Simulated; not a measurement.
# RbBr: competing structures

Method: DFT PBE, scalar-relativistic, plane waves, PAW. All cells share a 420 eV cutoff and Γ-centred k meshes spaced at most about 0.3 Å⁻¹ (2π included). No spin polarisation.

Formation energies are uncorrected and refer to the elements' standard structures at the same level. The references include crystalline Br.

Temperature and zero-point effects are left out. The comparison covers the computed candidates alone. Weakly bound directions are ill-defined at this level, which has no dispersion term (R-3m), and this can change margins and order among such cells. Kohn–Sham gaps at this level usually fall short of measured ones. The reference form of Br is held partly by dispersion forces, which this level lacks.

Invented guesses and database cells were relaxed alike, and ends that match in structure were merged. ΔE counts from the first row. Coordination counts Br atoms around Rb (those within 1.25 times the shortest such distance or 1.15 times the sum of covalent radii). The ends were matched against large subsets of the Crystallography Open Database and the Materials Project, so a missing match doesn't prove that a structure is unreported.

```tsv
#	reached from	type and space group	atoms	Å³/atom	coordination	ΔE (meV/atom)	gap on mesh (eV)	in databases
1	a cell as deposited in COD	rock salt, Fm-3m (No. 225)	2	43.2	Rb 6	0	4.19	COD
2	KI type (Pnma), changed on relaxing	Cmcm (No. 63)	4	43.3	Rb 6	25	4.14	no match
3	LuTe type (P-6m2)	tungsten carbide, P-6m2 (No. 187)	2	43.1	Rb 6	44	3.95	no match
4	a Materials Project cell	caesium chloride, Pm-3m (No. 221)	2	36.9	Rb 8	55	3.92	Materials Project
5	close-packed metal layers stacked A, repeated with a shift to B	R3m (No. 160)	2	59.1	Rb 4	93	4.05	no match
6	YCl type (R-3m)	R-3m (No. 166)	4	68.9	Rb 4	119	3.96	no match
```

The lowest: Space group Fm-3m (No. 225), cubic, a = 7.017 Å. Around Rb lie 6 Br at 3.51 Å; Br has 6 Rb at 3.51 Å. Its energy over the elements is −1.770 eV/atom. It is a structure that the Crystallography Open Database (COD) lists.

```cif
data_structure
_symmetry_space_group_name_H-M 'P 1'
_symmetry_Int_Tables_number 1
_cell_length_a 4.9620
_cell_length_b 4.9620
_cell_length_c 4.9620
_cell_angle_alpha 60.000
_cell_angle_beta 60.000
_cell_angle_gamma 60.000
_cell_volume 86.39
loop_
_atom_site_label
_atom_site_type_symbol
_atom_site_fract_x
_atom_site_fract_y
_atom_site_fract_z
_atom_site_occupancy
Rb1 Rb 0.00000 0.00000 0.00000 1
Br1 Br 0.50000 0.50000 0.50000 1
```

The second: Space group Cmcm (No. 63), orthorhombic, a = 4.860 Å, b = 8.382 Å, c = 8.495 Å. Around Rb lie 6 Br at 3.51–3.52 Å; around Br lie 6 Rb at 3.51–3.52 Å. Counting Br atoms around Rb, the first and the second both have Rb 6. Cells relaxed within their symmetry can be saddle points.

```yaml
crystal:
  lattice:
    - [2.43006, -4.19104, 0.00000]
    - [2.43006, 4.19104, 0.00000]
    - [0.00000, 0.00000, 8.49498]
  atoms:
    - { symbol: Rb, position: [0.50000, 0.50000, 0.50000] }
    - { symbol: Rb, position: [0.50000, 0.50000, 0.00000] }
    - { symbol: Br, position: [0.83444, 0.16556, 0.75000] }
    - { symbol: Br, position: [0.16556, 0.83444, 0.25000] }
```

Some candidate types were left out of the draw beforehand, so a known form may be missing.
